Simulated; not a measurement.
Here is a calculation.

The input input.yaml:

```yaml
crystal:
  lattice:
    - [4.02, 0.0, 0.0]
    - [0.0, 4.02, 0.0]
    - [0.0, 0.0, 4.02]
  atoms:
    - { symbol: Ba, position: [0.0, 0.0, 0.0] }
    - { symbol: Fe, position: [0.5, 0.5, 0.5], spin: 3.0, spin_axis: [0.0, 0.0, 3.0] }
    - { symbol: O, position: [0.5, 0.0, 0.5] }
    - { symbol: O, position: [0.0, 0.5, 0.5] }
    - { symbol: O, position: [0.5, 0.5, 0.0] }
hamiltonian:
  xc: r2scan
  pseudopotentials: { kind: paw_fr }
magnetization:
  noncollinear: true
  spin_orbit: true
kpoints:
  mp_grid: { grid: [5, 5, 5] }
  band_path:
    path:
      - [[0.0, 0.0, 0.0], [0.0, 0.5, 0.0], [0.5, 0.5, 0.0], [0.0, 0.0, 0.0], [0.5, 0.5, 0.5], [0.0, 0.5, 0.0]]
      - [[0.5, 0.5, 0.0], [0.5, 0.5, 0.5]]
    npoints: 14
scf:
  occupations: { method: fermi_dirac, width: 0.05 }
  n_extra_bands: 12
output:
  forces: true
  stress: true
  eigenvalues: true
  fatbands: true
```

Potentials or basis: built-in PAW.

Launch:

```sh
$ dft run input.yaml --threads 2 --pin off --max-ram 5632MiB --backend cpu --events-out ev --progress --plain --runs-dir out
```

(1) What does it give for the pressure?

(2) What does it give for the absolute moment?

(3) Estimate the band gap on the k mesh.

Results:

(1) -8.2 GPa.

(2) 4.19 μB per cell.

(3) none (metal or under the smearing width).

Caveat: the magnetic or orbital state may not be the lowest; a cell with one magnetic atom can't hold antiferromagnetic order, which such compounds often take; semilocal functionals often make such compounds metallic where correlation or magnetic order opens a gap, which also shifts bond lengths; the PAW data sets come from PBE, with cores solved anew for the run's functional, which leaves a small shift of forces and pressure.

Time and hardware: the r2SCAN band structure with spin-orbit coupling behind this (5 atoms in its input) needed 98 s (wall time) on 2 threads of Arm Neoverse V2, with a peak memory of 0.84 GiB. The host was shared, and the program was a development build.
